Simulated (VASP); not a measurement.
**GaAs: single point with PBEsol**

Crystal: GaAs.

```
Ga As
1.0
     2.68991    0.00000    0.00000
     0.00000    5.11893    0.00000
     0.00000    0.00000    2.81448
Ga As
1 1
Direct
  0.00000 0.50000 0.62813
  0.00000 0.00000 0.02187
```

Measurements of this composition are mostly on another form, of space group No. 216.

The cell isn't the ideal one: strained and moved within a subgroup.

```yaml
Program: VASP 6.6.1
Task: single point
Functional: PBEsol
Potentials_or_basis: VASP PAW PBE potentials, release 64 (Ga_d, As)
Cutoff: 520 eV
k_mesh: 16 × 8 × 14
Occupations: gaussian, width 0.1 eV
Spin: no spin polarisation
```

```yaml
Pressure: -2.3 GPa
Largest_force: 0.027 eV/Å
Band_gap_on_the_k_mesh: none (metal or under the smearing width)
```

Forces on the atoms (eV/Å):
```
Ga   0.000  0.000  0.027
As   0.000  0.000 -0.027
```

Stress tensor (GPa, compression positive):
```
-3.27  0.00  0.00
 0.00 -2.34  0.00
 0.00  0.00 -1.17
```

Levels at points of the mesh, in eV from the Fermi level:
```tsv
k point	band 7	band 8	band 9	band 10	band 11	band 12
(0.00, 0.00, 0.00)	-7.46	-5.56	3.77	5.31	7.74	7.94
(0.50, 0.00, 0.00)	-6.17	-2.96	-2.56	-1.44	3.53	6.17
(0.00, 0.50, 0.00)	-9.70	-0.13	1.10	3.99	5.53	8.57
(0.50, 0.50, 0.00)	-5.68	-5.58	-2.96	3.21	4.75	6.36
(0.00, 0.00, 0.50)	-6.96	-2.74	-1.98	-1.93	0.88	7.39
(0.50, 0.00, 0.50)	-3.67	-3.53	-0.01	0.76	1.48	1.88
(0.00, 0.50, 0.50)	-6.09	-5.45	-4.28	2.86	4.86	7.44
(0.50, 0.50, 0.50)	-3.42	-3.30	-1.66	-0.18	0.28	3.31
```

It took 110 s on 1 thread of Intel(R) Xeon(R) Platinum 8559C (Emerald Rapids), on a shared host, peak memory 0.33 GiB.

Caveat: the PAW data sets were made with another functional, which shifts forces and pressure a little.
